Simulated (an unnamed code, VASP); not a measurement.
# SiNi: VASP beside the unnamed code

Wanted: the spread between two codes on one cell, functional and k mesh. The structure shown comes from an earlier run, which isn't shown and may have moved the atoms alone.

Main program and level: unnamed code; plane waves, with VASP 6.6.1 beside it; PBEsol.

**1. The structure**

The structure is cubic, space group P2_13 (No. 198). Conventional cell: a = 4.467 Å, b = 4.467 Å, c = 4.467 Å, α = 90.00°, β = 90.00°, γ = 90.00°. Nearest to Si lie 7 Ni at 2.34 to 2.42 Å. Ni has 7 Si at 2.34 to 2.42 Å nearest. Farther neighbours are not listed.

As a file:

```cif
data_structure
_symmetry_space_group_name_H-M 'P 1'
_symmetry_Int_Tables_number 1
_cell_length_a 4.4674
_cell_length_b 4.4674
_cell_length_c 4.4674
_cell_angle_alpha 90.000
_cell_angle_beta 90.000
_cell_angle_gamma 90.000
_cell_volume 89.16
loop_
_atom_site_label
_atom_site_type_symbol
_atom_site_fract_x
_atom_site_fract_y
_atom_site_fract_z
_atom_site_occupancy
Si1 Si 0.65354 0.15354 0.34646 1
Si2 Si 0.15354 0.34646 0.65354 1
Si3 Si 0.34646 0.65354 0.15354 1
Si4 Si 0.84646 0.84646 0.84646 1
Ni5 Ni 0.35114 0.85114 0.64886 1
Ni6 Ni 0.85114 0.64886 0.35114 1
Ni7 Ni 0.64886 0.35114 0.85114 1
Ni8 Ni 0.14886 0.14886 0.14886 1
```

**2. The unnamed code: elastic constants, PBEsol**

The unnamed code runs on its default PAW (the set named soft_2) files.

Elastic constants are differences of stresses under small strains, so they test the stress and the mesh.

File input.yaml:

```yaml
crystal:
  lattice:
    - [4.467423706, 0.0, 0.0]
    - [0.0, 4.467423706, 0.0]
    - [0.0, 0.0, 4.467423706]
  atoms:
    - { symbol: Si, position: [0.6535112449, 0.1535112449, 0.3464887551] }
    - { symbol: Si, position: [0.1535112449, 0.3464887551, 0.6535112449] }
    - { symbol: Si, position: [0.3464887551, 0.6535112449, 0.1535112449] }
    - { symbol: Si, position: [0.8464887551, 0.8464887551, 0.8464887551] }
    - { symbol: Ni, position: [0.3511621862, 0.8511621862, 0.6488378138] }
    - { symbol: Ni, position: [0.8511621862, 0.6488378138, 0.3511621862] }
    - { symbol: Ni, position: [0.6488378138, 0.3511621862, 0.8511621862] }
    - { symbol: Ni, position: [0.1488378138, 0.1488378138, 0.1488378138] }
kpoints:
  mp_grid: { grid: [6, 6, 6] }
hamiltonian:
  xc: pbesol
scf:
  occupations: { method: gaussian, width: 0.05 }
output:
  forces: true
  stress: true
  eigenvalues: true
elastic:
  mode: relaxed_ion
  stencil: two_point
  amplitude: 0.002
```

On the command line:

```sh
$ dft run input.yaml --threads 8 --pin off --max-ram 16384MiB --backend cpu --events-out ev --progress --plain --runs-dir out
```

Numbers of over 12 decimals in the logs are rounded to 6 here.

Log:

```text
Engine: dft, x86_64-unknown-linux-gnu
Pseudopotentials: kind: paw
Pseudopotential: Si, paw, valence charge 4, recommended cutoff 420 eV (normal), Si.paw
Pseudopotential: Ni, paw, valence charge 18, recommended cutoff 420 eV (normal), Ni.paw
Functional definition: PBEsol
  exchange = pbesol_x
  correlation = pbesol_c
Crystal: 8 atoms, lattice volume = 89.160 Å³
Basis set: ecut = 420 eV, 1743 PW (Γ), exchange–correlation on 60×60×60 points (8 copies of the dense FFT grid, shifted against one another)
Bands: 53, of which v1, the nominal top of the filled ones, is band 44 counted from 1 (43 counted from 0)
Symmetry: 12 space group operations
Space group: P213 (ITA 198), of the structure as read, at distance tolerance 4.5e-5 Å
k-points: 24 of 216 (time reversal used)
Non-local potential: Si, projectors of the file, l = 0: 2, l = 1: 2, l = 2: 2
Non-local potential: Ni, projectors of the file, l = 0: 3, l = 1: 2, l = 2: 3, l = 3: 1
PAW form: soft (Blöchl's): semilocal exchange-correlation on the pseudo side does not see the compensation charge
PAW frozen core: Si, regenerated for the run's functional, and the local potential with it (the file was generated under x = pbe(κ = 0.804, μ = 0.219515), c = pbe(β = 0.066725))
PAW frozen core: Ni, regenerated for the run's functional, and the local potential with it (the file was generated under x = pbe(κ = 0.804, μ = 0.219515), c = pbe(β = 0.066725))
PAW one-centre angular grid: Si, 110 points (default); XC on 64 Gauss nodes
PAW one-centre angular grid: Ni, 590 points (default); XC on 64 Gauss nodes
Initial density: superposition of atomic densities (neutral atoms: chi_scale 0, normalization atom), corrected by the library's trained network
Initial wavefunctions: pseudopotential atomic-orbital guess
Functional: x = pbesol(κ = 0.804, μ = 0.123457), c = pbesol(β = 0.046)
SCF iter   1: F=—  HF=-25709.890562 eV  |F-HF|=—  |Δ(HF+E_count)|=         —  Δρ=1.94e-2  dr2=1.91e-1  ethr=1.77e-3  ⟨swp⟩=7.2  Hψ=5055  notcnv=0  defer=3
preconditioner: auto → Resta (q_TF=auto, 2.722 Å⁻¹)  ε∞=17.6  [insulator: Δε(μ)=0.083 eV  Ē_g=7.216 eV  σ=0.050 eV  W_gap=0.53  n_scr=26 (ndim 8)  ℏωp=29.4 eV  f_vac=0.000  D(μ)=2.61/eV (n_scr^D=18)  ε∞_Penn≈17.6]
SCF iter   2: F=—  HF=-25709.861751 eV  |F-HF|=—  |Δ(HF+E_count)|=   2.88e-2  Δρ=4.61e-3  dr2=1.15e-2  ethr=2.17e-4  ⟨swp⟩=2.9  Hψ=2544  notcnv=0  defer=72
preconditioner: auto → Kerker (q_TF=auto, 2.722 Å⁻¹)  [metal: Δε(μ)=0.032 eV  Ē_g=7.243 eV  σ=0.050 eV  W_gap=0.32  n_scr=26 (ndim 8)  ℏωp=29.4 eV  f_vac=0.000  D(μ)=2.52/eV (n_scr^D=18)]
SCF iter   3: F=—  HF=-25709.860271 eV  |F-HF|=—  |Δ(HF+E_count)|=   1.48e-3  Δρ=1.46e-3  dr2=1.30e-3  ethr=1.31e-5  ⟨swp⟩=1.2  Hψ=1248  notcnv=0  defer=72
SCF iter   4: F=—  HF=-25709.859992 eV  |F-HF|=—  |Δ(HF+E_count)|=   2.79e-4  Δρ=2.30e-4  dr2=2.61e-5  ethr=1.47e-6  ⟨swp⟩=2.3  Hψ=1930  notcnv=0  defer=72
SCF iter   5: F=—  HF=-25709.859926 eV  |F-HF|=—  |Δ(HF+E_count)|=   6.65e-5  Δρ=5.06e-5  dr2=1.59e-6  ethr=2.97e-8  ⟨swp⟩=2.0  Hψ=1969  notcnv=0  defer=72
SCF iter   6: F=—  HF=-25709.859938 eV  |F-HF|=—  |Δ(HF+E_count)|=   1.19e-5  Δρ=1.53e-5  dr2=1.62e-7  ethr=1.80e-9  ⟨swp⟩=2.0  Hψ=2031  notcnv=0  defer=72
SCF iter   7: F=—  HF=-25709.859938 eV  |F-HF|=—  |Δ(HF+E_count)|=   3.25e-8  Δρ=2.13e-6  dr2=2.68e-9  ethr=1.84e-10  ⟨swp⟩=2.7  Hψ=1959  notcnv=0  defer=72
SCF iter   8: F=—  HF=-25709.859938 eV  |F-HF|=—  |Δ(HF+E_count)|=  8.77e-10  Δρ=5.87e-7  dr2=1.91e-10  ethr=3.04e-12  ⟨swp⟩=2.4  Hψ=2297  notcnv=0  defer=72
SCF iter   9: F=—  HF=-25709.859938 eV  |F-HF|=—  |Δ(HF+E_count)|=  2.91e-11  Δρ=1.32e-7  dr2=1.20e-11  ethr=2.18e-13 (applied; sched 1.00e-12)  ⟨swp⟩=2.2  Hψ=2153  notcnv=0  defer=72
SCF iter  10: F=—  HF=-25709.859938 eV  |F-HF|=—  |Δ(HF+E_count)|=    0.00e0  Δρ=2.69e-8  dr2=3.48e-13  ethr=1.37e-14 (applied; sched 1.00e-12)  ⟨swp⟩=2.3  Hψ=2067  notcnv=0  defer=72
[...]
SCF 1 converged in 11 iterations: F = -25709.859938 eV  dr2 = 1.94e-14
  greatest PAW one-centre occupation: 1.001 electrons in one spin orbital (limit 2), on the Ni atom at site 6 (counted from 0), in its partial waves of l = 1
relax step   1: F+E_penalty+E_count = -25709.85993774 eV  Δ(F+E_penalty+E_count) = +0.000e0 eV  max|allowed force component| = 1.465e-3 eV/Å  Δτ_max = 0.0000 Å  (11 SCF iters, accepted)
Initial density: handed on by an earlier stage of this run
Initial wavefunctions: pseudopotential atomic-orbital guess (no wavefunctions were taken with the density)
[...]
SCF iter   9: F=—  HF=-25709.859848 eV  |F-HF|=—  |Δ(HF+E_count)|=  1.09e-11  Δρ=3.57e-8  dr2=6.82e-13  ethr=7.15e-15 (applied; sched 1.00e-12)  ⟨swp⟩=1.0  Hψ=4240  notcnv=0
iter 10 did not close the SCF: its close was put off for the readings that it lacked (scf_convergence_deferred on its scf_iter line)
SCF iter  10: F=-25709.859848 eV  HF=-25709.859848 eV  |F-HF|=0.00e0  |Δ(HF+E_count)|=  7.28e-12  Δρ=2.49e-9  dr2=3.29e-15  ethr=7.75e-16 (applied; sched 1.00e-12)  ⟨swp⟩=2.6  Hψ=6201  notcnv=0
iter 11 did not close the SCF: its close was put off for the readings that it lacked (scf_convergence_deferred on its scf_iter line)
SCF iter  11: F=-25709.859848 eV  HF=-25709.859848 eV  |F-HF|=3.64e-12  |Δ(HF+E_count)|=    0.00e0  Δρ=1.33e-9  dr2=8.59e-16  ethr=1.14e-16 (applied; sched 1.00e-12)  ⟨swp⟩=1.1  Hψ=4256  notcnv=0
iter 12 did not close the SCF: its close was put off for the readings that it lacked (scf_convergence_deferred on its scf_iter line)
SCF iter  12: F=-25709.859848 eV  HF=-25709.859848 eV  |F-HF|=3.64e-12  |Δ(HF+E_count)|=    0.00e0  Δρ=6.77e-10  dr2=2.27e-16  ethr=1.14e-16 (applied; sched 1.00e-12)  ⟨swp⟩=1.0  Hψ=4240  notcnv=0
iter 13 did not close the SCF: its close was put off for the readings that it lacked (scf_convergence_deferred on its scf_iter line)
SCF iter  13: F=-25709.859848 eV  HF=-25709.859848 eV  |F-HF|=0.00e0  |Δ(HF+E_count)|=    0.00e0  Δρ=1.63e-10  dr2=1.90e-17  ethr=1.14e-16 (applied; sched 1.00e-12)  ⟨swp⟩=1.0  Hψ=4240  notcnv=0
SCF iter  14: F=-25709.859848 eV  HF=-25709.859848 eV  |F-HF|=7.28e-12  |Δ(HF+E_count)|=    0.00e0  Δρ=5.31e-11  dr2=2.05e-18  ethr=1.00e-12  ⟨swp⟩=1.9  Hψ=9076  notcnv=0
SCF 26 converged in 14 iterations: F = -25709.859848 eV  dr2 = 2.05e-18
SCF converged after 14 iterations
Free energy (F): -25709.859939 eV
Harris-Foulkes:  -25709.859939 eV  (|F-HF|=7.28e-12)
Internal energy: -25709.856829 eV  (E = F + TS)
E sigma→0 (E₀):  -25709.858384 eV
Entropy (-TS):   -0.003110 eV (-0.389 meV/atom)
Fermi energy:    16.870099 eV
--- Per-component energies (eV) ---
  E_band       = -1154.413155
  E_kinetic    = 1321.231685
  E_local      = -17191.603575  (includes V_loc(G=0)·N_el)
  E_nonlocal   = 2651.440250
  E_hartree    = 7411.738502
  E_xc         = -568.819429
  E_vxc        = -640.851329  (∫ρ·V_xc dr)
  E_paw        = -8382.814933  (= ΣΔE_a)
  E_vpaw       = -2118.109308  (= ΣTr[D̂ρ^β])
  E_aug_tail   = 0.002118  (compensation charges beyond the density's cutoff)
  E_ewald      = -10951.946845
  E_core_change = 0.915398  (= ΣΔE_core)
  E_smearing   = -0.003110  (= −TS)
  E_closure    = 0.000000  (closes the sum)
  Σ components = -25709.859939   (vs F -25709.859939, Δ=0.00e0)
--- Forces (eV/Å), atoms counted from 1 ---
  atom   1  Si     0.00000042     0.00000042    -0.00000042
  atom   2  Si     0.00000042    -0.00000042     0.00000042
  atom   3  Si    -0.00000042     0.00000042     0.00000042
  atom   4  Si    -0.00000042    -0.00000042    -0.00000042
  atom   5  Ni     0.00000061     0.00000061    -0.00000061
  atom   6  Ni     0.00000061    -0.00000061     0.00000061
  atom   7  Ni    -0.00000061     0.00000061     0.00000061
  atom   8  Ni    -0.00000061    -0.00000061    -0.00000061
  max |Σ_I F_I| component: 1.06e-16 eV/Å
--- Stress (GPa, compression-positive) ---
        0.002162       0.000000      -0.000000
        0.000000       0.002162      -0.000000
       -0.000000      -0.000000       0.002162
  P = ⅓ Tr σ = 0.0022 GPa (0.022 kbar)
--- Band table (eV; the first three rows and the last of 24) ---
  k-point 0: bands = [... 40 lower, 15.2002, 15.2002, 15.2002, 17.9007, 17.9007, 17.9007, 18.2590, 18.2590, ... 5 higher]
  k-point 1: bands = [... 40 lower, 15.0164, 15.1288, 15.7025, 17.1406, 17.2846, 17.4962, 17.7520, 18.6964, ... 5 higher]
  k-point 2: bands = [... 40 lower, 14.9371, 14.9393, 16.1497, 16.6368, 16.7796, 16.8690, 18.1785, 19.1999, ... 5 higher]
  k-point 23: bands = [... 40 lower, 15.0322, 15.0322, 15.0322, 15.0322, 21.1309, 21.1309, 21.1309, 21.1309, ... 5 higher]
--- Elastic constants: 2 strain directions × 2 members + reference (group order 12) ---
  dense FFT box of the reference and of every strained cell: 30×30×30
  strains applied: 11, 23; error gains: componentwise 1.00 (the most a stress slope's error grows in a printed constant), spectral 1.73 (1 for all six strains in a standard setting)
  reference relaxed by the batch: 4 steps; max|allowed force component| 1.47e-3 eV/Å at the deck's positions, 6.11e-7 at the last accepted step, 6.10e-7 by the solve of record
  largest displacement 2.2e-4 Å; the constants are those of the deck's cell at these positions:
  atoms:
    - { symbol: Si, position: [0.653540, 0.153540, 0.346460] }
    - { symbol: Si, position: [0.153540, 0.346460, 0.653540] }
    - { symbol: Si, position: [0.346460, 0.653540, 0.153540] }
    - { symbol: Si, position: [0.846460, 0.846460, 0.846460] }
    - { symbol: Ni, position: [0.351141, 0.851141, 0.648859] }
    - { symbol: Ni, position: [0.851141, 0.648859, 0.351141] }
    - { symbol: Ni, position: [0.648859, 0.351141, 0.851141] }
    - { symbol: Ni, position: [0.148859, 0.148859, 0.148859] }
  C = ∂σ_k/∂η_j (tension-positive GPa; Voigt order 11 22 33 23 13 12):
       206.495    197.711    197.652      0.000      0.000     -0.000
       197.652    206.495    197.711      0.000      0.000     -0.000
       197.711    197.652    206.495      0.000      0.000     -0.000
         0.000      0.000     -0.000     63.409      0.000     -0.000
         0.000     -0.000     -0.000      0.000     63.409     -0.000
        -0.000      0.000      0.000      0.000     -0.000     63.409
  reference stress σ⁰ (GPa):     -0.002     -0.002     -0.002      0.000      0.000     -0.000
  C* (energy form; C + prestress term) asymmetry max|C*_kj − C*_jk| = 5.964e-2 GPa — a small one proves nothing (zero by symmetry where the batch's group is 432, −43m or m−3m); a large one is finite-difference/SCF noise where every solve meets its electron count
  moduli (Voigt/Reuss/Hill, GPa): K = 200.62/200.62/200.62   G = 39.81/9.98/24.89   E = 71.71   ν = 0.440
  mechanically stable: yes (min eigenvalue of sym C = 8.81 GPa)
  strain η (Voigt 11):  stress-route row diagonal C_11 = 206.50 GPa, energy-path curvature d²(F+E_count+ΔE)/dδ²/Ω₀ = 206.15 GPa
         δ    σ_11 (GPa)             F (eV)   n_scf  n_hpsi   n_pw
    -2.000e-3      -0.4246      -25709.8596791      14   68064   1761   relax 5 steps, max|allowed force component| 2.18e-6 eV/Å
     2.000e-3       0.4014      -25709.8596997      14   68487   1775   relax 4 steps, max|allowed force component| 1.72e-5 eV/Å
  strain η (Voigt 23):  stress-route row diagonal C_44 = 63.41 GPa, energy-path curvature d²(F+E_count+ΔE)/dδ²/Ω₀ = 63.40 GPa
         δ    σ_23 (GPa)             F (eV)   n_scf  n_hpsi   n_pw
    -2.000e-3      -0.1268      -25709.8598481      14   85189   1767   relax 5 steps, max|allowed force component| 2.13e-5 eV/Å
     2.000e-3       0.1268      -25709.8598481      14   85060   1767   relax 3 steps, max|allowed force component| 4.75e-5 eV/Å
```

Run time: 2 min. Hardware: 8 threads of Intel Xeon at 2.70GHz, shared host; peak memory 0.74 GiB.

Reading the cycles: dr2 is the Hartree energy of the density residual (eV), the measure of convergence; HF is the Harris–Foulkes estimate of the energy, which meets the free energy F at convergence.

(Part 1 of 3 ends here.)

[Lines on the potential files, build, host, timing and source positions are cut from VASP's logs without a mark.]

[Logs are printed without paths, hosts, clocks, repeated set-up lines and the standing remarks that a program may print on its own settings, such as how far it seeks lower states.]

[Hosts, paths, dates, database ids (printed as entryN), source tags and the programs' standing remarks are cut or masked in the printed files.]

[VASP runs that did not converge can be left out without a line of their own.]
